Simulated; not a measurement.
**Energy landscape near a NaCNO structure**

Level of theory: DFT PBE, scalar-relativistic, plane waves, PAW.

Plane waves to 420 eV, a k mesh through Γ of 4×4×6 on the computed 4-atom cell and Gaussian smearing (0.02 eV); no spin polarisation.

Reference cell:

```
CELL_PARAMETERS angstrom
4.39522 -4.74427 0.00000
4.39522 4.74427 0.00000
-4.09684 0.00000 4.40486
ATOMIC_POSITIONS crystal
Na 0.95105 0.95105 0.42971
C 0.01046 0.01046 0.00912
N 0.12532 0.12532 0.27999
O 0.89318 0.89318 0.73118
```

Each variant moves atoms of this cell by the vectors given, if any (Å), and then applies a symmetric strain (tensor components, Cartesian axes). The reference cell isn't relaxed at this level. Energies are per atom at zero smearing, counted from the lowest variant. Pressure is positive in compression.

1. strain (xx yy zz yz xz xy, %) 2.77 0.83 1.71 0.00 0.30 0.00; moves: Na1 (-0.069, 0.000, 0.097); C2 (0.168, 0.000, 0.038); N3 (0.039, 0.000, -0.159); O4 (-0.137, 0.000, 0.024)
2. strain (xx yy zz yz xz xy, %) 1.81 1.92 3.37 0.00 -0.19 0.00; moves: Na1 (0.316, 0.000, -0.195); C2 (-0.162, 0.000, 0.006); N3 (-0.147, 0.000, -0.057); O4 (-0.007, 0.000, 0.246)
3. strain (xx yy zz yz xz xy, %) 2.83 4.14 -5.51 0.00 -1.93 0.00; moves: Na1 (0.046, 0.000, 0.074); C2 (0.033, 0.000, -0.016); N3 (-0.041, 0.000, -0.047); O4 (-0.038, 0.000, -0.011)
4. no strain; moves: O4 (0.045, 0.000, 0.000)
5. strain (xx yy zz yz xz xy, %) -0.07 2.43 -1.06 0.00 -1.22 0.00; moves: Na1 (-0.120, 0.000, -0.035); C2 (0.065, 0.000, -0.160); N3 (-0.067, 0.000, 0.154); O4 (0.122, 0.000, 0.041)
6. strain (xx yy zz yz xz xy, %) 3.79 2.45 4.12 0.21 -0.01 -0.24; moves: Na1 (0.004, 0.022, -0.025); C2 (-0.003, 0.022, 0.016); N3 (0.001, -0.020, -0.014); O4 (-0.002, -0.023, 0.024)

| result | ΔE (meV/atom) | P (GPa) | largest force (eV/Å) | gap on mesh (eV) |
| --- | --- | --- | --- | --- |
| A | 513.9 | 5.87 | 24.13 | 3.66 |
| B | 676.1 | 9.92 | 22.08 | 3.44 |
| C | 1021.1 | 3.45 | 33.39 | 2.36 |
| D | 36.3 | -2.05 | 2.65 | 3.71 |
| E | 0.0 | -0.23 | 0.64 | 3.82 |
| F | 153.2 | 5.13 | 9.53 | 3.71 |

Problem. Which variant gave which result?

Solution. A is 1, B is 2, C is 5, D is 6, E is 4, F is 3.

Each cell of NaCNO holds chains, and where no dispersion correction was added their binding is poorly described. Some atoms are far too close here, so the PAW spheres overlap strongly and the numbers are rough.

Timing: 6 timed runs behind this (PBE single point; inputs of 4 atoms) took 4.3 to 9.2 s of wall time each (median 4.9 s), on one thread (processor not recorded). The program was a development build.
